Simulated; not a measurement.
**SrBrF: what symmetry allows forces and stress to be**

```
Sr Br F
1.0
     3.98785    0.00000    0.00000
     0.00000    4.12568    0.00000
     0.00000    0.00000    7.53240
Sr Br F
2 2 2
Cartesian
  -0.1143 2.0628 6.0861
  1.8796 0.0000 1.4463
  2.0271 0.0000 4.9487
  0.0332 2.0628 2.5837
  2.0751 2.0628 -0.0212
  0.0812 0.0000 0.0212
```

Level of theory: DFT PBE, scalar-relativistic, plane waves, PAW.

Settings: cutoff 420 eV, Γ-centred mesh 6×6×4 on the computed 6-atom cell, Gaussian smearing of 0.02 eV; no spin polarisation.

This distorted cell has space group Pmn2_1, with 4 operations.

Question: Without a calculation: in which directions can each atom feel a force?

Answer: A force must be left unchanged by every operation that keeps its atom in place, so it lies in the space that those operations leave fixed. Atoms that the group maps onto each other feel forces of one size.
```csv
atom,site symmetry,operations at the site,equivalent to atom,allowed force (Cartesian)
Sr1,m..,2,1,"in the plane normal to (0.00, 1.00, 0.00)"
Sr2,m..,2,1,"in the plane normal to (0.00, 1.00, 0.00)"
Br3,m..,2,3,"in the plane normal to (0.00, 1.00, 0.00)"
Br4,m..,2,3,"in the plane normal to (0.00, 1.00, 0.00)"
F5,m..,2,5,"in the plane normal to (0.00, 1.00, 0.00)"
F6,m..,2,5,"in the plane normal to (0.00, 1.00, 0.00)"
```

That leaves 6 independent force components of 18, tied by 1 condition that the forces sum to zero, so 5 remain. A relaxation in this cell that keeps the symmetry moves the atoms in these directions alone.

Question: And the stress tensor?

Answer: It must be invariant under the point group, which leaves 3 independent components: yz, xz, xy vanish.

Question: Do the computed values obey this?

Answer: Yes. Forces (eV/Å):
```
Sr1  0.996  0.000  0.211
Sr2  0.996  0.000 -0.211
Br3 -0.354  0.000 -0.561
Br4 -0.354  0.000  0.561
F5  -0.642  0.000  0.303
F6  -0.642  0.000 -0.303
```

Stress (GPa, compression positive, xx yy zz yz xz xy): 8.42 5.74 4.48 0.00 0.00 0.00. The program imposes the same operations on density, forces and stress, so this confirms the analysis and is no independent test of the calculation.

Cost: the PBE single point behind this (6 atoms in its input) took 14 s on one thread (processor not recorded). Command: `dft run input.yaml --threads 1 --pin off --max-ram 1331MiB --backend cpu --events-out ev --progress --plain --runs-dir out`. The program was a development build.
